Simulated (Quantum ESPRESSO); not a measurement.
# LaN (P4/nmm) in Quantum ESPRESSO: notebook, part 2 of 4

Quantum ESPRESSO 7.5. Earlier steps stand in the parts before.

## 3. Phonons, PW91

pw.in

```
&CONTROL
  calculation = 'scf'
  prefix = 'pwscf'
  outdir = './tmp'
  pseudo_dir = './pseudo'
  tprnfor = .true.
  tstress = .true.
  disk_io = 'low'
/
&SYSTEM
  ibrav = 0
  celldm(1) = 8
  nat = 4
  ntyp = 2
  ecutwfc = 45
  ecutrho = 360
  nbnd = 24
  input_dft = 'pw91'
  occupations = 'smearing'
  smearing = 'fd'
  degauss = 0.00367493
/
&ELECTRONS
  conv_thr = 8d-10
  electron_maxstep = 120
  mixing_beta = 0.5
/
ATOMIC_SPECIES
La   138.9055 la_pbe_v1.uspp.F.UPF
N     14.0070 n_pbe_v1.2.uspp.F.UPF
CELL_PARAMETERS alat
  1.0531644475940   0.0000000000000   0.0000000000000
  0.0000000000000   1.0531644475940   0.0000000000000
  0.0000000000000   0.0000000000000   0.8872521630302
ATOMIC_POSITIONS crystal
La     0.0000000000    0.5000000000    0.7385100000
La     0.5000000000    0.0000000000    0.2614900000
N      0.0000000000    0.0000000000    0.0000000000
N      0.5000000000    0.5000000000    0.0000000000
K_POINTS automatic
4 4 6 1 1 1
```

relax.in

```
&CONTROL
  calculation = 'vc-relax'
  prefix = 'pwscf'
  outdir = './tmp'
  pseudo_dir = './pseudo'
  tprnfor = .true.
  tstress = .true.
  disk_io = 'low'
  nstep = 40
  forc_conv_thr = 0.0001
  etot_conv_thr = 1d-06
/
&SYSTEM
  ibrav = 0
  celldm(1) = 8
  nat = 4
  ntyp = 2
  ecutwfc = 45
  ecutrho = 360
  nbnd = 24
  input_dft = 'pw91'
  occupations = 'smearing'
  smearing = 'fd'
  degauss = 0.00367493
/
&ELECTRONS
  conv_thr = 8d-10
  electron_maxstep = 120
  mixing_beta = 0.5
/
&IONS
  ion_dynamics = 'bfgs'
/
&CELL
  cell_dynamics = 'bfgs'
  press = 0
  press_conv_thr = 0.2
/
ATOMIC_SPECIES
La   138.9055 la_pbe_v1.uspp.F.UPF
N     14.0070 n_pbe_v1.2.uspp.F.UPF
CELL_PARAMETERS alat
  1.0531644475940   0.0000000000000   0.0000000000000
  0.0000000000000   1.0531644475940   0.0000000000000
  0.0000000000000   0.0000000000000   0.8872521630302
ATOMIC_POSITIONS crystal
La     0.0000000000    0.5000000000    0.7385100000
La     0.5000000000    0.0000000000    0.2614900000
N      0.0000000000    0.0000000000    0.0000000000
N      0.5000000000    0.5000000000    0.0000000000
K_POINTS automatic
4 4 6 1 1 1
```

gamma.in

```
&CONTROL
  calculation = 'bands'
  prefix = 'pwscf'
  outdir = './tmp'
  pseudo_dir = './pseudo'
  disk_io = 'low'
  verbosity = 'high'
/
&SYSTEM
  ibrav = 0
  celldm(1) = 8
  nat = 4
  ntyp = 2
  ecutwfc = 45
  ecutrho = 360
  nbnd = 24
  input_dft = 'pw91'
  occupations = 'smearing'
  smearing = 'fd'
  degauss = 0.00367493
/
&ELECTRONS
  conv_thr = 1d-08
  electron_maxstep = 120
  mixing_beta = 0.5
  diago_full_acc = .true.
  startingwfc = 'random'
/
ATOMIC_SPECIES
La   138.9055 la_pbe_v1.uspp.F.UPF
N     14.0070 n_pbe_v1.2.uspp.F.UPF
CELL_PARAMETERS alat
  1.0545762757531   0.0000000000000   0.0000000000000
  0.0000000000000   1.0545762757531   0.0000000000000
  0.0000000000000   0.0000000000000   0.8912755728987
ATOMIC_POSITIONS crystal
La     0.0000000000    0.5000000000    0.7409233413
La     0.5000000000    0.0000000000    0.2590766587
N      0.0000000000    0.0000000000    0.0000000000
N      0.5000000000    0.5000000000    0.0000000000
K_POINTS crystal
1
0.0 0.0 0.0 1
```

scf2.in

```
&CONTROL
  calculation = 'scf'
  prefix = 'pwscf'
  outdir = './tmp'
  pseudo_dir = './pseudo'
  tprnfor = .true.
  tstress = .true.
  disk_io = 'low'
/
&SYSTEM
  ibrav = 0
  celldm(1) = 8
  nat = 4
  ntyp = 2
  ecutwfc = 45
  ecutrho = 360
  nbnd = 24
  input_dft = 'pw91'
  occupations = 'fixed'
/
&ELECTRONS
  conv_thr = 1d-13
  electron_maxstep = 120
  mixing_beta = 0.5
  startingpot = 'file'
/
ATOMIC_SPECIES
La   138.9055 la_pbe_v1.uspp.F.UPF
N     14.0070 n_pbe_v1.2.uspp.F.UPF
CELL_PARAMETERS alat
  1.0545762757531   0.0000000000000   0.0000000000000
  0.0000000000000   1.0545762757531   0.0000000000000
  0.0000000000000   0.0000000000000   0.8912755728987
ATOMIC_POSITIONS crystal
La     0.0000000000    0.5000000000    0.7409233413
La     0.5000000000    0.0000000000    0.2590766587
N      0.0000000000    0.0000000000    0.0000000000
N      0.5000000000    0.5000000000    0.0000000000
K_POINTS automatic
4 4 6 1 1 1
```

ph.in

```
phonons of LaN
&INPUTPH
  prefix = 'pwscf'
  outdir = './tmp'
  tr2_ph = 1d-18
  fildyn = 'dyn'
  niter_ph = 90
  alpha_mix(1) = 0.7
  epsil = True
/
0.0000000000 0.0000000000 0.0000000000
```

dynmat.in

```
&INPUT
  fildyn = 'dyn'
  asr = 'crystal'
  lperm = .true.
  filout = 'dynmat.disp'
  fileig = 'dynmat.eig'
/
```

dynmat_lo.in

```
&INPUT
  fildyn = 'dyn'
  asr = 'crystal'
  filout = 'dynmat_lo.disp'
  fileig = 'dynmat_lo.eig'
  q(1) = 0
  q(2) = 0
  q(3) = 1
/
```

Potentials or basis: GBRV 1.5 PBE.

On the command line:

```
$ OMP_NUM_THREADS=1 mpirun -n 4 pw.x -nk 2 -in pw.in > pw.out
$ OMP_NUM_THREADS=1 mpirun -n 4 pw.x -nk 2 -in relax.in > relax.out
$ OMP_NUM_THREADS=1 mpirun -n 4 pw.x -in gamma.in > gamma.out
$ OMP_NUM_THREADS=1 mpirun -n 4 pw.x -nk 2 -in scf2.in > scf2.out
$ OMP_NUM_THREADS=1 mpirun -n 4 ph.x -nk 2 -in ph.in > ph.out
$ OMP_NUM_THREADS=1 mpirun -n 1 dynmat.x -in dynmat.in > dynmat.out
$ OMP_NUM_THREADS=1 mpirun -n 1 dynmat.x -in dynmat_lo.in > dynmat_lo.out
```

pw.out:

```text
This program is part of the open-source Quantum ESPRESSO suite
     for quantum simulation of materials; please cite
         "P. Giannozzi et al., J. Phys.:Condens. Matter 21 395502 (2009);
         "P. Giannozzi et al., J. Phys.:Condens. Matter 29 465901 (2017);
         "P. Giannozzi et al., J. Chem. Phys. 152 154105 (2020);
     in publications or presentations arising from this work. More details at

     IMPORTANT: XC functional enforced from input :
     Exchange-correlation= PW91
                           (   1   4   2   2   0   0   0)
     Any further DFT definition will be discarded
     Please, verify this is what you really want

     Message from routine setup:
     using ibrav=0 with symmetry is DISCOURAGED, use correct ibrav instead

     K-points division:     npool     =       2
     Subspace diagonalization in iterative solution of the eigenvalue problem:
     a serial algorithm will be used

     --------------------
     sticks:   dense  smooth     PW     G-vecs:    dense   smooth      PW
[... 300 lines left out ...]

     the Fermi energy is    12.8608 ev

!    total energy              =    -246.25533256 Ry
     estimated scf accuracy    <          2.4E-11 Ry
     smearing contrib. (-TS)   =      -0.00000000 Ry
     internal energy E=F+TS    =    -246.25533256 Ry

     The total energy is F=E-TS. E is the sum of the following terms:
     one-electron contribution =      -2.31621294 Ry
     hartree contribution      =      21.05458556 Ry
     xc contribution           =    -110.07232083 Ry
     ewald contribution        =    -154.92138435 Ry

     convergence has been achieved in  16 iterations

     negative rho (up, down):  8.401E-02 0.000E+00

     Forces acting on atoms (cartesian axes, Ry/au):

     atom    1 type  1   force =     0.00000000    0.00000000    0.00070978
     atom    2 type  1   force =     0.00000000    0.00000000   -0.00070978
     atom    3 type  2   force =     0.00000000    0.00000000    0.00000000
     atom    4 type  2   force =     0.00000000    0.00000000    0.00000000

     Total force =     0.001004     Total SCF correction =     0.000001

     Computing stress (Cartesian axis) and pressure

     negative rho (up, down):  8.401E-02 0.000E+00
          total   stress  (Ry/bohr**3)                   (kbar)     P=        2.56
   0.00001989   0.00000000   0.00000000            2.93        0.00        0.00
   0.00000000   0.00001989   0.00000000            0.00        2.93        0.00
   0.00000000   0.00000000   0.00001252            0.00        0.00        1.84

=------------------------------------------------------------------------------=
   JOB DONE.
=------------------------------------------------------------------------------=
```

relax.out:

```text
This program is part of the open-source Quantum ESPRESSO suite
     for quantum simulation of materials; please cite
         "P. Giannozzi et al., J. Phys.:Condens. Matter 21 395502 (2009);
         "P. Giannozzi et al., J. Phys.:Condens. Matter 29 465901 (2017);
         "P. Giannozzi et al., J. Chem. Phys. 152 154105 (2020);
[... 391 lines left out ...]
   0.00000000   0.00000042   0.00000000            0.00        0.06        0.00
   0.00000000   0.00000000  -0.00000001            0.00        0.00       -0.00

=------------------------------------------------------------------------------=
   JOB DONE.
=------------------------------------------------------------------------------=
```

Run time: 4.3 min. Hardware: 4 MPI ranks of Intel Xeon 6975P-C (Granite Rapids), shared host; peak memory 0.84 GiB.

What came out:

```yaml
Free_energy: -3350.4751 eV
Relaxed_volume: 18.80 Å³/atom
Relaxed_cell: a = 4.464 Å, b = 4.464 Å, c = 3.773 Å, α = 90.00°, β = 90.00°, γ = 90.00°
Space_group_after_relaxing_to_0.05_Å: P4/nmm (No. 129)
Pressure_after_relaxing: 0.0 GPa
Electronic_dielectric_tensor_diagonal: 10.81, 10.81, 7.36
Born_charges_mean_of_the_diagonal: La +4.02; N -4.08 e
Highest_phonon_frequency_at_Γ_LO-TO_splitting_left_out: 410 cm⁻¹
Static_dielectric_tensor_diagonal: 45.52, 45.52, 13.14
```

The path:
```
step  energy change (eV)  largest force (eV/Å)  pressure (GPa)  volume (Å³)
   1              0.0000                0.0182            0.26        74.66
   2             -0.0001                0.0283            0.12        74.76
   3             -0.0003                0.0316            0.01        74.87
   4             -0.0004                0.0259           -0.07        75.00
   5             -0.0004                0.0134           -0.08        75.09
   6             -0.0005                0.0022           -0.03        75.14
   7             -0.0005                0.0090            0.02        75.16
   8             -0.0005                0.0086            0.04        75.18
   9             -0.0005                0.0037            0.03        75.19
  10             -0.0005                0.0006            0.01        75.20
```

Final structure:
```xyz
4
Lattice="4.4645 0.0000 0.0000 0.0000 4.4645 0.0000 0.0000 0.0000 3.7731" Properties=species:S:1:pos:R:3 pbc="T T T"
La    0.0000    2.2322    2.7956
La    2.2322    0.0000    0.9775
N     0.0000    0.0000    0.0000
N     2.2322    2.2322    0.0000
```

Levels at points of the mesh, in eV from the valence-band top:
```
           k point  band 14  band 15  band 16  band 17  band 18  band 19
(0.12, 0.12, 0.08)    -1.03    -0.85     0.00     2.24     2.37     2.94
```

Phonon frequencies in cm⁻¹ (negative: imaginary):
```tsv
q point	frequencies
(0.000, 0.000, 0.000)	-8 -3 -3 151 151 154 188 261 261 338 410 410
```

Electronic dielectric tensor:
```
10.81  0.00  0.00
 0.00 10.81  0.00
 0.00  0.00  7.36
```

Born effective charge tensors (e):
atom 1, La
```
4.77 0.00 0.00
0.00 4.77 0.00
0.00 0.00 2.54
```
atom 2, La
```
4.77 0.00 0.00
0.00 4.77 0.00
0.00 0.00 2.54
```
atom 3, N
```
-4.85  0.00  0.00
 0.00 -4.85  0.00
 0.00  0.00 -2.54
```
atom 4, N
```
-4.85  0.00  0.00
 0.00 -4.85  0.00
 0.00  0.00 -2.54
```

Optical modes at Γ, degenerate ones joined, polar ones without the macroscopic field:
| cm⁻¹ | components | symmetry | active in | IR intensity, summed ((D/Å)²/amu) |
| --- | --- | --- | --- | --- |
| 151 | 2 | Eg | Raman | 0.00 |
| 154 | 1 | A1g | Raman | 0.00 |
| 188 | 1 | B1g | Raman | 0.00 |
| 262 | 2 | Eu | IR | 167.78 |
| 339 | 1 | A2u | IR | 23.40 |
| 410 | 2 | Eg | Raman | 0.00 |

Zone-centre frequencies without and with the macroscopic field along z (cm⁻¹):
```csv
,optical modes in rising order
without,151 151 154 188 262 262 339 410 410
with the field,151 151 154 188 262 262 410 410 453
```

Static dielectric tensor, electrons and zone-centre modes:
```
45.52  0.00  0.00
 0.00 45.52  0.00
 0.00  0.00 13.14
```

Caveat: the mesh is thin for the dielectric tensor, Born charges and intensities, which usually come out too large; the potentials were made for another functional, which shifts forces and pressure; the Born charges break their sum rule by 0.11 e, a sign of too thin a mesh.

## 4. Phonons, AM05

pw.in: that of step 3 with these lines changed.

```diff
@@ -17,3 +17,3 @@
   nbnd = 24
-  input_dft = 'pw91'
+  input_dft = 'XC-000I-000I-120L-135L-000I-000I'
   occupations = 'smearing'
```

relax.in: that of step 3 with these lines changed.

```diff
@@ -20,3 +20,3 @@
   nbnd = 24
-  input_dft = 'pw91'
+  input_dft = 'XC-000I-000I-120L-135L-000I-000I'
   occupations = 'smearing'
```

gamma.in: that of step 3 with these lines changed.

```diff
@@ -16,3 +16,3 @@
   nbnd = 24
-  input_dft = 'pw91'
+  input_dft = 'XC-000I-000I-120L-135L-000I-000I'
   occupations = 'smearing'
@@ -32,8 +32,8 @@
 CELL_PARAMETERS alat
-  1.0545762757531   0.0000000000000   0.0000000000000
-  0.0000000000000   1.0545762757531   0.0000000000000
-  0.0000000000000   0.0000000000000   0.8912755728987
+  1.0412271823077   0.0000000000000   0.0000000000000
+  0.0000000000000   1.0412271823077   0.0000000000000
+  0.0000000000000   0.0000000000000   0.8628959795591
 ATOMIC_POSITIONS crystal
-La     0.0000000000    0.5000000000    0.7409233413
-La     0.5000000000    0.0000000000    0.2590766587
+La     0.0000000000    0.5000000000    0.7286410972
+La     0.5000000000    0.0000000000    0.2713589028
 N      0.0000000000    0.0000000000    0.0000000000
```

scf2.in

```
&CONTROL
  calculation = 'scf'
  prefix = 'pwscf'
  outdir = './tmp'
  pseudo_dir = './pseudo'
  tprnfor = .true.
  tstress = .true.
  disk_io = 'low'
/
&SYSTEM
  ibrav = 0
  celldm(1) = 8
  nat = 4
  ntyp = 2
  ecutwfc = 45
  ecutrho = 360
  nbnd = 24
  input_dft = 'XC-000I-000I-120L-135L-000I-000I'
  occupations = 'fixed'
/
&ELECTRONS
  conv_thr = 1d-13
  electron_maxstep = 120
  mixing_beta = 0.5
  startingpot = 'file'
/
ATOMIC_SPECIES
La   138.9055 la_pbe_v1.uspp.F.UPF
N     14.0070 n_pbe_v1.2.uspp.F.UPF
CELL_PARAMETERS alat
  1.0412271823077   0.0000000000000   0.0000000000000
  0.0000000000000   1.0412271823077   0.0000000000000
  0.0000000000000   0.0000000000000   0.8628959795591
ATOMIC_POSITIONS crystal
La     0.0000000000    0.5000000000    0.7286410972
La     0.5000000000    0.0000000000    0.2713589028
N      0.0000000000    0.0000000000    0.0000000000
N      0.5000000000    0.5000000000    0.0000000000
K_POINTS automatic
4 4 6 1 1 1
```

ph.in is that of step 3.

dynmat.in is that of step 3.

dynmat_lo.in is that of step 3.

Potentials or basis: GBRV 1.5 PBE.

On the command line:

```
$ OMP_NUM_THREADS=1 mpirun -n 4 pw.x -nk 2 -in pw.in > pw.out
$ OMP_NUM_THREADS=1 mpirun -n 4 pw.x -nk 2 -in relax.in > relax.out
$ OMP_NUM_THREADS=1 mpirun -n 4 pw.x -in gamma.in > gamma.out
$ OMP_NUM_THREADS=1 mpirun -n 4 pw.x -nk 2 -in scf2.in > scf2.out
$ OMP_NUM_THREADS=1 mpirun -n 4 ph.x -nk 2 -in ph.in > ph.out
$ OMP_NUM_THREADS=1 mpirun -n 1 dynmat.x -in dynmat.in > dynmat.out
$ OMP_NUM_THREADS=1 mpirun -n 1 dynmat.x -in dynmat_lo.in > dynmat_lo.out
```

pw.out:

```text
This program is part of the open-source Quantum ESPRESSO suite
     for quantum simulation of materials; please cite
         "P. Giannozzi et al., J. Phys.:Condens. Matter 21 395502 (2009);
         "P. Giannozzi et al., J. Phys.:Condens. Matter 29 465901 (2017);
         "P. Giannozzi et al., J. Chem. Phys. 152 154105 (2020);
     in publications or presentations arising from this work. More details at

     IMPORTANT: XC functional enforced from input :
     Exchange-correlation= XC-000I-000I-120L-135L-000I-000I
                           (   0   0 120 135   0   0   0)
     Any further DFT definition will be discarded
     Please, verify this is what you really want

     Message from routine setup:
     using ibrav=0 with symmetry is DISCOURAGED, use correct ibrav instead

     K-points division:     npool     =       2
     Subspace diagonalization in iterative solution of the eigenvalue problem:
     a serial algorithm will be used

     --------------------
     sticks:   dense  smooth     PW     G-vecs:    dense   smooth      PW
     Min        1012     502    146                29048    10256    1606
[... 309 lines left out ...]

     the Fermi energy is    12.8269 ev

!    total energy              =    -244.39004251 Ry
     estimated scf accuracy    <          1.7E-10 Ry
     smearing contrib. (-TS)   =      -0.00000000 Ry
     internal energy E=F+TS    =    -244.39004251 Ry

     The total energy is F=E-TS. E is the sum of the following terms:
     one-electron contribution =      -2.17588692 Ry
     hartree contribution      =      20.82767099 Ry
     xc contribution           =    -108.12044223 Ry
     ewald contribution        =    -154.92138435 Ry

     convergence has been achieved in  16 iterations

     negative rho (up, down):  9.003E-02 0.000E+00

     Forces acting on atoms (cartesian axes, Ry/au):

     atom    1 type  1   force =     0.00000000    0.00000000    0.00726582
     atom    2 type  1   force =     0.00000000    0.00000000   -0.00726582
     atom    3 type  2   force =     0.00000000    0.00000000    0.00000000
     atom    4 type  2   force =     0.00000000    0.00000000    0.00000000

     Total force =     0.010275     Total SCF correction =     0.000007

     Computing stress (Cartesian axis) and pressure

     negative rho (up, down):  9.003E-02 0.000E+00
          total   stress  (Ry/bohr**3)                   (kbar)     P=      -32.34
  -0.00023990   0.00000000   0.00000000          -35.29        0.00        0.00
   0.00000000  -0.00023990   0.00000000            0.00      -35.29        0.00
   0.00000000   0.00000000  -0.00017975            0.00        0.00      -26.44

=------------------------------------------------------------------------------=
   JOB DONE.
=------------------------------------------------------------------------------=
```

Run time: 3.9 min. Hardware: 4 MPI ranks of Intel Xeon 6975P-C (Granite Rapids), shared host; peak memory 0.88 GiB.

What came out:

```
Free energy                                             : -3325.1252 eV
Relaxed volume                                          : 17.74 Å³/atom
Relaxed cell                                            : a = 4.408 Å, b = 4.408 Å, c = 3.653 Å, α = 90.00°, β = 90.00°, γ = 90.00°
Space group after relaxing (to 0.05 Å)                  : P4/nmm (No. 129)
Pressure after relaxing                                 : 0.0 GPa
Electronic dielectric tensor (diagonal)                 : 11.25, 11.25, 7.77
Born charges (mean of the diagonal)                     : La +4.08; N -4.16 e
Highest phonon frequency at Γ, LO-TO splitting left out : 420 cm⁻¹
Static dielectric tensor (diagonal)                     : 45.71, 45.71, 14.48
```

Step by step:
| step | energy change (eV) | largest force (eV/Å) | pressure (GPa) | volume (Å³) |
| --- | --- | --- | --- | --- |
| 1 | 0.0000 | 0.1868 | -3.23 | 74.66 |
| 2 | -0.0180 | 0.0491 | -1.25 | 73.44 |
| 3 | -0.0216 | 0.1593 | -0.13 | 72.67 |
| 4 | -0.0230 | 0.1593 | 0.08 | 72.39 |
| 5 | -0.0249 | 0.1350 | 0.19 | 72.07 |
| 6 | -0.0272 | 0.0871 | 0.23 | 71.69 |
| 7 | -0.0292 | 0.0109 | 0.17 | 71.16 |
| 8 | -0.0296 | 0.0222 | 0.07 | 70.97 |
| 9 | -0.0298 | 0.0261 | -0.01 | 70.94 |
| 10 | -0.0299 | 0.0139 | -0.05 | 70.96 |
| 11 | -0.0299 | 0.0039 | -0.02 | 70.98 |
| 12 | -0.0299 | 0.0003 | 0.00 | 70.98 |

Final structure:
```xyz
4
Lattice="4.4079 0.0000 0.0000 0.0000 4.4079 0.0000 0.0000 0.0000 3.6530" Properties=species:S:1:pos:R:3 pbc="T T T"
La    0.0000    2.2040    2.6617
La    2.2040    0.0000    0.9913
N     0.0000    0.0000    0.0000
N     2.2040    2.2040    0.0000
```

Phonon frequencies in cm⁻¹ (negative: imaginary):
| q point | frequencies |
| --- | --- |
| (0.000, 0.000, 0.000) | -6 -3 -3 154 154 158 215 272 272 340 420 420 |

Electronic dielectric tensor:
```
11.25  0.00  0.00
 0.00 11.25  0.00
 0.00  0.00  7.77
```

Born effective charge tensors (e):
atom 1, La
```
4.78 0.00 0.00
0.00 4.78 0.00
0.00 0.00 2.67
```
atom 2, La
```
4.78 0.00 0.00
0.00 4.78 0.00
0.00 0.00 2.67
```
atom 3, N
```
-4.90  0.00  0.00
 0.00 -4.90  0.00
 0.00  0.00 -2.67
```
atom 4, N
```
-4.90  0.00  0.00
 0.00 -4.90  0.00
 0.00  0.00 -2.67
```

Optical modes at Γ, degenerate ones joined, polar ones without the macroscopic field:
```tsv
cm⁻¹	components	symmetry	active in	IR intensity, summed ((D/Å)²/amu)
154	2	Eg	Raman	0.00
158	1	A1g	Raman	0.00
215	1	B1g	Raman	0.00
272	2	Eu	IR	169.80
340	1	A2u	IR	25.89
420	2	Eg	Raman	0.00
```

Zone-centre frequencies without and with the macroscopic field along z (cm⁻¹):
```tsv
	optical modes in rising order
without	154 154 158 215 272 272 340 420 420
with the field	154 154 158 215 272 272 420 420 465
```

Static dielectric tensor, electrons and zone-centre modes:
```
45.71  0.00  0.00
 0.00 45.71  0.00
 0.00  0.00 14.48
```

Caveat: the mesh is thin for the dielectric tensor, Born charges and intensities, which usually come out too large; the potentials were made for another functional, which shifts forces and pressure; the Born charges break their sum rule by 0.15 e, a sign of too thin a mesh.

[end of part 2 of 4]
